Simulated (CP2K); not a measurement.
Runs of CP2K 2026.2 on Na2Te. The structure is cubic, space group Fm-3m (No. 225). Conventional cell: a = 7.314 Å, b = 7.314 Å, c = 7.314 Å, α = 90.00°, β = 90.00°, γ = 90.00°. Around Te (site symmetry m-3m) lie 8 Na at 3.17 Å. Na (site symmetry -43m) is surrounded by 4 Te at 3.17 Å. 

```tsv
level	potentials or basis	smearing	EPS_DEFAULT	points a segment of the path (NPOINTS)	bands added on the path	CUTOFF of the grids	gap on the mesh (eV)	pressure (GPa)
TB-mBJ	POTENTIAL_UZH Te GTH-PBE-q6, Na GTH-PBE-q9; TZVP-MOLOPT-PBE-GTH basis	fermi-dirac 0.1 eV	1.0E-10	10	4	1400 Ry	2.49	-
PBEsol	POTENTIAL_UZH Te GTH-PBE-q6, Na GTH-PBE-q9; TZVP-MOLOPT-PBE-GTH basis	fermi-dirac 0.1 eV	1.0E-10	10	2	1350 Ry	(b)	(a)
LDA	GTH_POTENTIALS Te GTH-PADE-q6, Na GTH-PADE-q9; TZVP-MOLOPT-PBE-GTH basis	fermi-dirac 0.05 eV	1.0E-9	10	2	1350 Ry	1.79	-1.3
r2SCAN	POTENTIAL_UZH Te GTH-SCAN-q6, Na GTH-SCAN-q9; TZVP-MOLOPT-SCAN-GTH basis	fermi-dirac 0.05 eV	1.0E-9	6	6	1400 Ry	2.53	-0.1
```

Alike in all rows: task band structure; no spin polarisation; cell as given; k mesh 6 × 6 × 6.

Estimate the missing entries.

(a) 0.0; (b) 1.85.

Caveats: spin-orbit coupling is left out, which moves the levels of the heavy elements; the basis of atomic orbitals isn't converged, which shifts pressures, moduli and gaps; the potentials were made for another functional, which shifts forces and pressure (some runs); this is a model potential without an energy functional, so only levels have meaning (some runs).

A k mesh can miss the band edges, and the runs leave out spin-orbit coupling on Te.

Wall-clock times with 3 atoms in the input: LDA band structure, 22 s; PBEsol band structure, 29 s; r2SCAN band structure, 46 s; TB-mBJ band structure, 1.7 min. They ran on 2 threads of AMD EPYC 9R45 (Zen 5). Launch command: `OMP_NUM_THREADS=2 cp2k.psmp -i na2te_bands.inp -o na2te_bands.out`. Each time covers all that its run computed. The hosts were shared with other jobs.
